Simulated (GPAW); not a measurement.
# CdTe (F-43m) in GPAW: a series of runs, part 2 of 2

GPAW 26.7.0. The steps go on from the part before.

## Step 5: Relaxation of cell and atoms, PBEsol, target pressure 2 GPa, at which the enthalpy is minimised

The input, run.py:

```python
from ase import Atoms
from ase.filters import FrechetCellFilter
from ase.io import write
from ase.optimize import BFGS
from ase.units import GPa
from gpaw import GPAW, PW, setup_paths

setup_paths.insert(0, '.')

atoms = Atoms(['Te', 'Cd'],
              cell=[[0.0, 3.205, 3.205],
                    [3.205, 0.0, 3.205],
                    [3.205, 3.205, 0.0]],
              scaled_positions=[[0.75, 0.75, 0.75],
                                [0.0, 0.0, 0.0]],
              pbc=True)

calc = GPAW(mode=PW(600),
            xc='PBEsol',
            kpts={'size': (7, 7, 7), 'gamma': True},
            occupations={'name': 'fermi-dirac', 'width': 0.05},
            nbands=18,
            convergence={'density': 1e-05, 'forces': 0.0001},
            maxiter=150,
            txt='gpaw.txt')
atoms.calc = calc
opt = BFGS(FrechetCellFilter(atoms, scalar_pressure=2 * GPa), trajectory='relax.traj', logfile='-')
done = opt.run(fmax=0.02, steps=60)
calc.write('gs.gpw')
write('result.traj', atoms)
print('Converged:', done)
print('Cell:', atoms.cell.cellpar().round(4))
print('Volume:', round(atoms.get_volume(), 4))
print(atoms.get_scaled_positions().round(5))
```

Potentials or basis: PAW data sets generated in the run's folder for this functional, pw.

Command:

```sh
gpaw-setup -f PBEsol Cd Te
OMP_NUM_THREADS=1 python run.py
```

gpaw.txt:

```text
__  _  _
 | _ |_)|_||  |
 |__||  | ||/\| - 26.7.0

Input parameters:
  mode=PW(ecut=600.0),
  convergence={'density': 1e-05, 'forces': 0.0001},
  kpts=MonkhorstPack(size=(7, 7, 7), gamma=True),
  maxiter=150,
  nbands=18,
  occupations=Occupations(name='fermi-dirac', width=0.05),
  xc=XC(name='PBEsol')

Diagonalizing LCAO Hamiltonian
Converting LCAO to pw mode

                      Te

       Cd

Atoms  # Å, Bohr magnetons
|   | symbol |        x |        y |        z |    initial magnetic moments |
|---|--------|----------|----------|----------|-----------------------------|
| 0 |     Te | 4.807500 | 4.807500 | 4.807500 | ( 0.0000,  0.0000,  0.0000) |
| 1 |     Cd | 0.000000 | 0.000000 | 0.000000 | ( 0.0000,  0.0000,  0.0000) |

Unit cell  # Å
| periodic |        x |        y |        z |  lengths |    angles |
|----------|----------|----------|----------|----------|-----------|
|      yes | 0.000000 | 3.205000 | 3.205000 | 4.532554 | 60.000000 |
|      yes | 3.205000 | 0.000000 | 3.205000 | 4.532554 | 60.000000 |
|      yes | 3.205000 | 3.205000 | 0.000000 | 4.532554 | 60.000000 |

Number of symmetries: 24
Symmetry operations  # r_c * U_cc + t_c -> r_c
|    | kind |            matrix            |
|----|------|------------------------------|
|  0 |  E   |  1, 0, 0,  0, 1, 0,  0, 0, 1 |
|  1 |  σ   |  1, 0, 0,  0, 0, 1,  0, 1, 0 |
|  2 |  σ   |  1, 0,-1,  0, 1,-1,  0, 0,-1 |
|  3 |  C3  |  1, 0,-1,  0, 0,-1,  0, 1,-1 |
|  4 |  C3  |  1,-1, 0,  0,-1, 1,  0,-1, 0 |
|  5 |  σ   |  1,-1, 0,  0,-1, 0,  0,-1, 1 |
|  6 |  σ   |  0, 1, 0,  1, 0, 0,  0, 0, 1 |
|  7 |  C3  |  0, 1, 0,  0, 0, 1,  1, 0, 0 |
|  8 |  C2  |  0, 1,-1,  1, 0,-1,  0, 0,-1 |
|  9 |  S4  |  0, 1,-1,  0, 0,-1,  1, 0,-1 |
| 10 |  C3  |  0, 0, 1,  1, 0, 0,  0, 1, 0 |
| 11 |  σ   |  0, 0, 1,  0, 1, 0,  1, 0, 0 |
| 12 |  S4  |  0, 0,-1,  1, 0,-1,  0, 1,-1 |
| 13 |  C3  |  0, 0,-1,  0, 1,-1,  1, 0,-1 |
| 14 |  S4  |  0,-1, 1,  1,-1, 0,  0,-1, 0 |
| 15 |  C2  |  0,-1, 1,  0,-1, 0,  1,-1, 0 |
| 16 |  C3  |  0,-1, 0,  1,-1, 0,  0,-1, 1 |
| 17 |  S4  |  0,-1, 0,  0,-1, 1,  1,-1, 0 |
| 18 |  S4  | -1, 1, 0, -1, 0, 1, -1, 0, 0 |
| 19 |  C3  | -1, 1, 0, -1, 0, 0, -1, 0, 1 |
| 20 |  C3  | -1, 0, 1, -1, 1, 0, -1, 0, 0 |
| 21 |  S4  | -1, 0, 1, -1, 0, 0, -1, 1, 0 |
| 22 |  σ   | -1, 0, 0, -1, 1, 0, -1, 0, 1 |
| 23 |  C2  | -1, 0, 0, -1, 0, 1, -1, 1, 0 |
[... 170 lines left out ...]
|          1 |        -4.385 |     2.000 |
|          2 |        -4.385 |     2.000 |
|          3 |        -4.385 |     2.000 |
|          4 |        -4.093 |     2.000 |
|          5 |        -4.093 |     2.000 |
[... 10 lines left out ...]
|         16 |        13.931 |     0.000 |
|         17 |        13.931 |     0.000 |

Gap: 0.756 eV
Transition (v -> c):
  (s=0, k=0, n=8, [0.00, 0.00, 0.00]) -> (s=0, k=0, n=9, [0.00, 0.00, 0.00])
No difference between direct/indirect transitions

Stress tensor  # eV/Ang^3
|         x |         y |         z |
|-----------|-----------|-----------|
| -0.007863 |  0.000000 |  0.000000 |
|  0.000000 | -0.007863 | -0.000000 |
|  0.000000 | -0.000000 | -0.007863 |

Forces  # eV/Ang
|        x |        y |        z |
|----------|----------|----------|
| -0.00000 |  0.00000 |  0.00000 |  # Te   0
|  0.00000 | -0.00000 | -0.00000 |  # Cd   1

Interpolating wave functions to new cell

                      Te

       Cd

Atoms  # Å, Bohr magnetons
|   | symbol |        x |         y |         z |    initial magnetic moments |
|---|--------|----------|-----------|-----------|-----------------------------|
| 0 |     Te | 4.802280 |  4.802280 |  4.802280 | ( 0.0000,  0.0000,  0.0000) |
| 1 |     Cd | 0.000000 | -0.000000 | -0.000000 | ( 0.0000,  0.0000,  0.0000) |

Unit cell  # Å
| periodic |         x |         y |        z |  lengths |    angles |
|----------|-----------|-----------|----------|----------|-----------|
|      yes | -0.000000 |  3.201520 | 3.201520 | 4.527633 | 60.000000 |
|      yes |  3.201520 | -0.000000 | 3.201520 | 4.527633 | 60.000000 |
|      yes |  3.201520 |  3.201520 | 0.000000 | 4.527633 | 60.000000 |

Number of symmetries: 24
Symmetry operations  # r_c * U_cc + t_c -> r_c
|    | kind |            matrix            |
|----|------|------------------------------|
|  0 |  E   |  1, 0, 0,  0, 1, 0,  0, 0, 1 |
|  1 |  σ   |  1, 0, 0,  0, 0, 1,  0, 1, 0 |
|  2 |  σ   |  1, 0,-1,  0, 1,-1,  0, 0,-1 |
|  3 |  C3  |  1, 0,-1,  0, 0,-1,  0, 1,-1 |
|  4 |  C3  |  1,-1, 0,  0,-1, 1,  0,-1, 0 |
|  5 |  σ   |  1,-1, 0,  0,-1, 0,  0,-1, 1 |
|  6 |  σ   |  0, 1, 0,  1, 0, 0,  0, 0, 1 |
|  7 |  C3  |  0, 1, 0,  0, 0, 1,  1, 0, 0 |
|  8 |  C2  |  0, 1,-1,  1, 0,-1,  0, 0,-1 |
|  9 |  S4  |  0, 1,-1,  0, 0,-1,  1, 0,-1 |
| 10 |  C3  |  0, 0, 1,  1, 0, 0,  0, 1, 0 |
| 11 |  σ   |  0, 0, 1,  0, 1, 0,  1, 0, 0 |
| 12 |  S4  |  0, 0,-1,  1, 0,-1,  0, 1,-1 |
| 13 |  C3  |  0, 0,-1,  0, 1,-1,  1, 0,-1 |
| 14 |  S4  |  0,-1, 1,  1,-1, 0,  0,-1, 0 |
| 15 |  C2  |  0,-1, 1,  0,-1, 0,  1,-1, 0 |
| 16 |  C3  |  0,-1, 0,  1,-1, 0,  0,-1, 1 |
| 17 |  S4  |  0,-1, 0,  0,-1, 1,  1,-1, 0 |
| 18 |  S4  | -1, 1, 0, -1, 0, 1, -1, 0, 0 |
| 19 |  C3  | -1, 1, 0, -1, 0, 0, -1, 0, 1 |
| 20 |  C3  | -1, 0, 1, -1, 1, 0, -1, 0, 0 |
| 21 |  S4  | -1, 0, 1, -1, 0, 0, -1, 1, 0 |
| 22 |  σ   | -1, 0, 0, -1, 1, 0, -1, 0, 1 |
| 23 |  C2  | -1, 0, 0, -1, 0, 1, -1, 1, 0 |
[... 168 lines left out ...]
|          1 |        -4.362 |     2.000 |
|          2 |        -4.362 |     2.000 |
|          3 |        -4.362 |     2.000 |
|          4 |        -4.068 |     2.000 |
|          5 |        -4.068 |     2.000 |
[... 10 lines left out ...]
|         16 |        13.967 |     0.000 |
|         17 |        13.967 |     0.000 |

Gap: 0.766 eV
Transition (v -> c):
  (s=0, k=0, n=8, [0.00, 0.00, 0.00]) -> (s=0, k=0, n=9, [0.00, 0.00, 0.00])
No difference between direct/indirect transitions

Stress tensor  # eV/Ang^3
|         x |         y |         z |
|-----------|-----------|-----------|
| -0.008847 | -0.000000 | -0.000000 |
| -0.000000 | -0.008847 |  0.000000 |
| -0.000000 |  0.000000 | -0.008847 |

Forces  # eV/Ang
|        x |        y |        z |
|----------|----------|----------|
|  0.00000 | -0.00000 | -0.00000 |  # Te   0
| -0.00000 |  0.00000 |  0.00000 |  # Cd   1

Interpolating wave functions to new cell

                      Te

       Cd

Atoms  # Å, Bohr magnetons
|   | symbol |         x |        y |        z |    initial magnetic moments |
|---|--------|-----------|----------|----------|-----------------------------|
| 0 |     Te |  4.783314 | 4.783314 | 4.783314 | ( 0.0000,  0.0000,  0.0000) |
| 1 |     Cd | -0.000000 | 0.000000 | 0.000000 | ( 0.0000,  0.0000,  0.0000) |

Unit cell  # Å
| periodic |        x |        y |        z |  lengths |    angles |
|----------|----------|----------|----------|----------|-----------|
|      yes | 0.000000 | 3.188876 | 3.188876 | 4.509752 | 60.000000 |
|      yes | 3.188876 | 0.000000 | 3.188876 | 4.509752 | 60.000000 |
|      yes | 3.188876 | 3.188876 | 0.000000 | 4.509752 | 60.000000 |

Number of symmetries: 24
Symmetry operations  # r_c * U_cc + t_c -> r_c
|    | kind |            matrix            |
|----|------|------------------------------|
|  0 |  E   |  1, 0, 0,  0, 1, 0,  0, 0, 1 |
|  1 |  σ   |  1, 0, 0,  0, 0, 1,  0, 1, 0 |
|  2 |  σ   |  1, 0,-1,  0, 1,-1,  0, 0,-1 |
|  3 |  C3  |  1, 0,-1,  0, 0,-1,  0, 1,-1 |
|  4 |  C3  |  1,-1, 0,  0,-1, 1,  0,-1, 0 |
|  5 |  σ   |  1,-1, 0,  0,-1, 0,  0,-1, 1 |
|  6 |  σ   |  0, 1, 0,  1, 0, 0,  0, 0, 1 |
|  7 |  C3  |  0, 1, 0,  0, 0, 1,  1, 0, 0 |
|  8 |  C2  |  0, 1,-1,  1, 0,-1,  0, 0,-1 |
|  9 |  S4  |  0, 1,-1,  0, 0,-1,  1, 0,-1 |
| 10 |  C3  |  0, 0, 1,  1, 0, 0,  0, 1, 0 |
| 11 |  σ   |  0, 0, 1,  0, 1, 0,  1, 0, 0 |
| 12 |  S4  |  0, 0,-1,  1, 0,-1,  0, 1,-1 |
| 13 |  C3  |  0, 0,-1,  0, 1,-1,  1, 0,-1 |
| 14 |  S4  |  0,-1, 1,  1,-1, 0,  0,-1, 0 |
| 15 |  C2  |  0,-1, 1,  0,-1, 0,  1,-1, 0 |
| 16 |  C3  |  0,-1, 0,  1,-1, 0,  0,-1, 1 |
| 17 |  S4  |  0,-1, 0,  0,-1, 1,  1,-1, 0 |
| 18 |  S4  | -1, 1, 0, -1, 0, 1, -1, 0, 0 |
| 19 |  C3  | -1, 1, 0, -1, 0, 0, -1, 0, 1 |
| 20 |  C3  | -1, 0, 1, -1, 1, 0, -1, 0, 0 |
| 21 |  S4  | -1, 0, 1, -1, 0, 0, -1, 1, 0 |
| 22 |  σ   | -1, 0, 0, -1, 1, 0, -1, 0, 1 |
| 23 |  C2  | -1, 0, 0, -1, 0, 1, -1, 1, 0 |
[... 170 lines left out ...]
|          1 |        -4.278 |     2.000 |
|          2 |        -4.278 |     2.000 |
|          3 |        -4.278 |     2.000 |
|          4 |        -3.974 |     2.000 |
|          5 |        -3.974 |     2.000 |
[... 10 lines left out ...]
|         16 |        14.098 |     0.000 |
|         17 |        14.098 |     0.000 |

Gap: 0.801 eV
Transition (v -> c):
  (s=0, k=0, n=8, [0.00, 0.00, 0.00]) -> (s=0, k=0, n=9, [0.00, 0.00, 0.00])
No difference between direct/indirect transitions

Stress tensor  # eV/Ang^3
|         x |         y |         z |
|-----------|-----------|-----------|
| -0.012557 |  0.000000 |  0.000000 |
|  0.000000 | -0.012557 |  0.000000 |
|  0.000000 |  0.000000 | -0.012557 |

Forces  # eV/Ang
|        x |        y |       z |
|----------|----------|---------|
|  0.00000 |  0.00000 | 0.00000 |  # Te   0
| -0.00000 | -0.00000 | 0.00000 |  # Cd   1

# Writing to gs.gpw (mode='')
```

Results:

```yaml
Free_energy: -5.7461 eV
Relaxed_volume: 32.43 Å³/atom
Relaxed_cell: a = 4.510 Å, b = 4.510 Å, c = 4.510 Å, α = 60.00°, β = 60.00°, γ = 60.00°
Space_group_after_relaxing_to_0.05_Å: F-43m (No. 216)
Energy_change_on_relaxing_the_enthalpy_is_what_falls: +5.1 meV/atom
Ionic_steps: 3
Pressure_after_relaxing: 2.0 GPa
Band_gap_on_the_k_mesh: 0.80 eV, direct
```

Step by step:
| step | energy change (eV) | largest force (eV/Å) | pressure (GPa) | volume (Å³) |
| --- | --- | --- | --- | --- |
| 1 | 0.0000 | 0.0000 | 1.26 | 65.84 |
| 2 | 0.0018 | 0.0000 | 1.42 | 65.63 |
| 3 | 0.0102 | 0.0000 | 2.01 | 64.85 |

Final structure:
```cif
data_structure
_symmetry_space_group_name_H-M 'P 1'
_symmetry_Int_Tables_number 1
_cell_length_a 4.5098
_cell_length_b 4.5098
_cell_length_c 4.5098
_cell_angle_alpha 60.000
_cell_angle_beta 60.000
_cell_angle_gamma 60.000
_cell_volume 64.85
loop_
_atom_site_label
_atom_site_type_symbol
_atom_site_fract_x
_atom_site_fract_y
_atom_site_fract_z
_atom_site_occupancy
Te1 Te 0.75000 0.75000 0.75000 1
Cd1 Cd 0.00000 0.00000 0.00000 1
```

Caveat: the real-space grid changes only in steps as the cell moves; spin-orbit coupling is left out, which moves the levels of the heavy elements.

## Step 6: Summary

| task | level | potentials or basis | cell | k mesh | cutoff (eV) | maxiter | convergence | optimizer | fmax | max steps | gap on the mesh (eV) | pressure (GPa) |
| --- | --- | --- | --- | --- | --- | --- | --- | --- | --- | --- | --- | --- |
| single point | PBE | GPAW PAW data sets (gpaw-data 1.2.1), pw | as given | 6 × 6 × 6 | 450 | 120 | default | - | - | - | 0.87 | 3.2 |
| single point | PBE | GPAW PAW data sets (gpaw-data 1.2.1), pw | as given | 6 × 6 × 6 | 500 | 120 | default | - | - | - | 0.87 | 3.6 |
| relaxation of cell and atoms | PBEsol | PAW data sets generated in the run's folder for this functional, pw | relaxed | 7 × 7 × 7 | 600 | 150 | density=1e-05 forces=0.0001 | BFGS | 0.02 eV/Å | 60 | 0.68 | 0.0 |
| relaxation of cell and atoms | PBEsol | PAW data sets generated in the run's folder for this functional, pw | relaxed to 2 GPa | 7 × 7 × 7 | 600 | 150 | density=1e-05 forces=0.0001 | BFGS | 0.02 eV/Å | 60 | 0.80 | 2.0 |

Alike in all rows: no spin polarisation; smearing fermi-dirac 0.05 eV.

Caveats: spin-orbit coupling is left out, which moves the levels of the heavy elements; the cutoff is short for stress and forces, so pressures can be off by a GPa or more (some runs); the real-space grid changes only in steps as the cell moves (some runs).

Absolute energies hang on the potentials; compare differences alone.

## Step 7: How close it comes

Step 2. A measured gap of CdTe is 1.607 eV (0 K; a printed reference work, data compilation); the calculated 0.87 eV misses it by -0.74 eV. Spin-orbit coupling on Cd, Te is left out. The value is that of PBE, without temperature or zero-point motion. Semilocal functionals fall short of measured gaps as a rule.

Step 3. Measured gap of CdTe: 1.607 eV (0 K; a printed reference work, data compilation). This calculation gives 0.87 eV (-0.74 eV). Spin-orbit coupling on Cd, Te is left out. The value is that of PBE, without temperature or zero-point motion. Semilocal functionals fall short of measured gaps as a rule.
